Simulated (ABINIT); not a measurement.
YSb:

```
CELL_PARAMETERS angstrom
0.00000 3.09500 3.09500
3.09500 0.00000 3.09500
3.09500 3.09500 0.00000
ATOMIC_POSITIONS crystal
Sb 0.00000 0.00000 0.00000
Y 0.50000 0.50000 0.50000
```

- Program: ABINIT 10.8.3 (patched build)
- Task: relaxation of cell and atoms
- Functional: PBEsol
- Potentials or basis: PseudoDojo NC SR PBEsol v0.4.1 standard
- Cutoff: 1088 eV
- k mesh: 6 × 6 × 6
- Occupations: fermi-dirac, width 0.05 eV
- Spin: no spin polarisation

At the start: pressure -2.1 GPa; volume 29.65 Å³/atom.

Question: Where does the relaxation end?

Answer: Over 4 steps the energy falls by 6.9 meV/atom and the volume is 28.63 Å³/atom (-3.4 %); space group Fm-3m (No. 225, to 0.05 Å).

Step by step:
| step | energy change (eV) | largest force (eV/Å) | pressure (GPa) | volume (Å³) |
| --- | --- | --- | --- | --- |
| 1 | 0.0000 | 0.0000 | -2.11 | 59.29 |
| 2 | -0.0046 | 0.0000 | -1.74 | 58.91 |
| 3 | -0.0138 | 0.0000 | 0.08 | 57.18 |
| 4 | -0.0138 | 0.0000 | 0.00 | 57.25 |

Final structure:
```cif
data_structure
_symmetry_space_group_name_H-M 'P 1'
_symmetry_Int_Tables_number 1
_cell_length_a 4.3261
_cell_length_b 4.3261
_cell_length_c 4.3261
_cell_angle_alpha 60.000
_cell_angle_beta 60.000
_cell_angle_gamma 60.000
_cell_volume 57.25
loop_
_atom_site_label
_atom_site_type_symbol
_atom_site_fract_x
_atom_site_fract_y
_atom_site_fract_z
_atom_site_occupancy
Sb1 Sb 0.00000 0.00000 0.00000 1
Y1 Y 0.50000 0.50000 0.50000 1
```

Cost: a run of the PBEsol cell relaxation behind this (2 atoms in its input) took 1.8 min (wall time) on 4 MPI ranks of AMD EPYC 7R43 (Zen 3). The command was `mpirun --bind-to none -np 4 abinit run.abi > log 2>&1`. The host was shared with other jobs, which can slow a run.
